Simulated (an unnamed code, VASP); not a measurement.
Given: the input of a run of the unnamed code on MgB2.

input.yaml

```yaml
crystal:
  lattice:
    - [3.085, 0.0, 0.0]
    - [-1.5425, 2.6716883707, 0.0]
    - [0.0, 0.0, 3.523]
  atoms:
    - { symbol: Mg, position: [0.0, 0.0, 0.0] }
    - { symbol: B, position: [0.6666666667, 0.3333333333, 0.5] }
    - { symbol: B, position: [0.3333333333, 0.6666666667, 0.5] }
hamiltonian:
  xc: r2scan
  pseudopotentials: { kind: paw }
kpoints:
  mp_grid: { grid: [10, 10, 8] }
scf:
  occupations: { method: fermi_dirac, width: 0.05 }
output:
  forces: true
  stress: true
  eigenvalues: true
```

Potentials or basis: unnamed-code PAW.

Run with:

```console
$ dft run input.yaml --threads 1 --pin off --max-ram 3584MiB --backend cpu --events-out ev --progress --plain --runs-dir out
```

Translate it to VASP 6.6.1. Potentials there: VASP PAW PBE potentials, release 64 (Mg, B).

As run (the cutoff follows the program's own potentials):

File POSCAR:

```
MgB2
1.0
    3.0850000000      0.0000000000      0.0000000000
   -1.5425000000      2.6716883707      0.0000000000
    0.0000000000      0.0000000000      3.5230000000
Mg B
1 2
Direct
    0.0000000000      0.0000000000      0.0000000000
    0.6666666667      0.3333333333      0.5000000000
    0.3333333333      0.6666666667      0.5000000000
```

Contents of INCAR.step1:

```
SYSTEM = MgB2
PREC = Accurate
ENCUT = 520
ISMEAR = -1
SIGMA = 0.05
LREAL = .FALSE.
LASPH = .TRUE.
NELM = 100
NBANDS = 11
GGA = PE
ALGO = Normal
EDIFF = 1E-4
LWAVE = .TRUE.
LCHARG = .FALSE.
```

The input INCAR.step2:

```
SYSTEM = MgB2
PREC = Accurate
ENCUT = 520
EDIFF = 1E-6
ISMEAR = -1
SIGMA = 0.05
LREAL = .FALSE.
LASPH = .TRUE.
NELM = 100
ALGO = Normal
ISIF = 2
LWAVE = .FALSE.
LCHARG = .FALSE.
METAGGA = R2SCAN
LMIXTAU = .TRUE.
NBANDS = 11
ISTART = 1
```

Contents of KPOINTS:

```
Automatic mesh
0
G
  10 10 8
  0 0 0
```

Potentials or basis: VASP PAW PBE potentials, release 64 (Mg, B).

Command:

```console
$ cat potpaw_PBE.64/Mg/POTCAR potpaw_PBE.64/B/POTCAR > POTCAR
$ cp INCAR.step1 INCAR
$ mpirun -np 1 vasp_std > vasp.out
$ cp INCAR.step2 INCAR
$ mpirun -np 1 vasp_std > vasp.out
```

Both were run:

|  | VASP | unnamed code | unnamed code less VASP |
| --- | --- | --- | --- |
| gap on the k mesh at the Fermi level (eV) | none | none | - |
| pressure (GPa) | -2.5 | -2.1 | +0.40 |
| largest component of the traceless stress (GPa) | 0.15 | 0.10 | -0.049 |

A gap of «none» marks a metal or a gap that the smearing closes. The two sets of potentials don't hold the same shells in valence.

Caveats: the PAW data sets were made with another functional, which shifts forces and pressure a little (VASP); the PAW data sets come from PBE, with cores solved anew for the run's functional, which leaves a small shift of forces and pressure (unnamed code).

Cost of the runs:

- unnamed code: 1.6 s of wall time on 2 threads of an Intel Xeon Platinum 8375C (Ice Lake), started by `dft run input.yaml --threads 2 --pin off --max-ram 5632MiB --backend cpu --events-out ev --progress --plain --runs-dir out`.

Each run was timed once on a host shared with other jobs, which can slow it. A run may also have computed things that aren't shown. The unnamed code was a development build. These times show the scale of the cost.
